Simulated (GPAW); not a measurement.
## C in GPAW: the effect of strain

The system is C.

```xyz
2
Lattice="2.2124 -1.2774 0.0000 2.2124 1.2774 0.0000 -1.4342 0.0000 3.5028" Properties=species:S:1:pos:R:3 pbc="T T T"
C    -0.6967    0.0000    3.5025
C     3.6873    0.0000    0.0003
```

The cell isn't the ideal one: strain = 0.04.

Alike in all runs:

| Item | Value |
| --- | --- |
| Program | GPAW 26.7.0 |
| Task | single point |
| Functional | PBE |
| Potentials or basis | GPAW PAW data sets (gpaw-data 1.2.1) |
| Cutoff | 800 eV |
| Basis | pw |
| k mesh | 13 × 13 × 8 |
| Occupations | fermi-dirac, width 0.05 eV |
| Spin | no spin polarisation |
| Maxiter | 150 |

```csv
strain,gap on the mesh (eV),pressure (GPa)
0.04,?,?
-0.04,1.13,43.5
-0.01,0.98,12.3
0.01,0.88,-4.2
```

Question: What does the run with strain 0.04 give?

Answer: gap on the mesh 0.75 eV; pressure -23.4 GPa.

Worked out: A straight line through the other rows of the gap on the mesh, of slope -5 eV per unit of strain, extrapolates to 0.73 eV, against the run's 0.75. A straight line through the other rows of the pressure, of slope -961 GPa per unit of strain, extrapolates to -34.0 GPa, against the run's -23.4.

Caveats: the density grid can change from cell to cell, which puts small steps into energies and stress; an odd mesh through Γ misses points on the zone boundary, where band edges often lie; this functional lacks dispersion, which binds the layers, so the pressure and a relaxed spacing across them are unreliable.

Time and hardware: 4 timed runs behind this (PBE single point; inputs of 2 atoms) took 40 to 78 s of wall time each, on one thread of various Arm Neoverse and Intel Xeon processors. The hosts were shared with other jobs, which can slow a run.
